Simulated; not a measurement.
WO3: ¹⁷O NMR of the central transition

Cell: a computed structure from the Materials Project (it need not be an observed phase), taken as it stands.

```cif
data_WO3
_symmetry_space_group_name_H-M 'P2_1/c'
_symmetry_Int_Tables_number 14
_cell_length_a 5.3058
_cell_length_b 5.2073
_cell_length_c 7.6932
_cell_angle_alpha 90.000
_cell_angle_beta 91.502
_cell_angle_gamma 90.000
loop_
_atom_site_label
_atom_site_type_symbol
_atom_site_symmetry_multiplicity
_atom_site_Wyckoff_symbol
_atom_site_fract_x
_atom_site_fract_y
_atom_site_fract_z
W W 4 e 0.7458 0.2683 0.7168
O5 O 4 e 0.4593 0.0346 0.2160
O6 O 4 e 0.2517 0.6829 0.0061
O8 O 4 e 0.0332 0.0373 0.7838
```

One atom of each set is listed.

Method: Kohn–Sham DFT, r2SCAN, plane waves and PAW, scalar-relativistic, 500 eV cutoff, Γ-centred 4×5×3 k-points, Fermi–Dirac smearing 0.02 eV.

¹⁷O has I = 5/2 and Q = -25.58 mb (Pyykkö 2018); at 23.5 T its Larmor frequency is ν₀ = 135.7 MHz. Only the quadrupole interaction is simulated: positions count from each site's isotropic chemical shift, and J coupling is left out, as are shift anisotropy and dipolar coupling, which fast spinning averages.

Problem. Give C_Q, η, the quadrupolar product P_Q = |C_Q|(1 + η²/3)^½, the second-order isotropic shift and the breadth of the pattern (fast magic-angle spinning) for each O site.

Solution. 

| site | first shell | C_Q (MHz) | η | P_Q (MHz) | δ_QIS (ppm) | breadth (kHz) |
| --- | --- | --- | --- | --- | --- | --- |
| O5 | 2 W at 1.83–1.99 Å, angle 154° | -2.81 | 0.09 | 2.81 | -2.58 | 0.769 |
| O6 | 2 W at 1.77–2.15 Å, angle 159° | -1.75 | 0.13 | 1.75 | -0.999 | 0.302 |
| O8 | 2 W at 1.83–2.00 Å, angle 161° | -2.55 | 0.34 | 2.60 | -2.20 | 0.688 |

δ_QIS = −(ν_Q²/30ν₀²)[I(I+1) − 3/4](1 + η²/3) × 10⁶ ppm with ν_Q = 3|C_Q|/[2I(2I−1)]; it falls as 1/B₀² in ppm, and the breadth as 1/B₀ in kHz.

At O8 V_zz points along the shorter of its two bonds, to W (within 6°).

The largest force is 0.4 eV/Å, so the atoms aren't at the calculated equilibrium and relaxing them would move these values. Without spin–orbit coupling the gradients at and beside W can be off by some per cent, at some sites by more.

Cost: a run of the calculation behind this (16 atoms in its input) took 46 s of wall time on one thread of Intel Xeon Platinum 8488C (Sapphire Rapids). Command: `dft run input.yaml --threads 1 --pin off --max-ram 2560MiB --backend cpu --events-out ev --progress --plain --runs-dir out`. The host was shared, so the time is rough. The program was a development build.
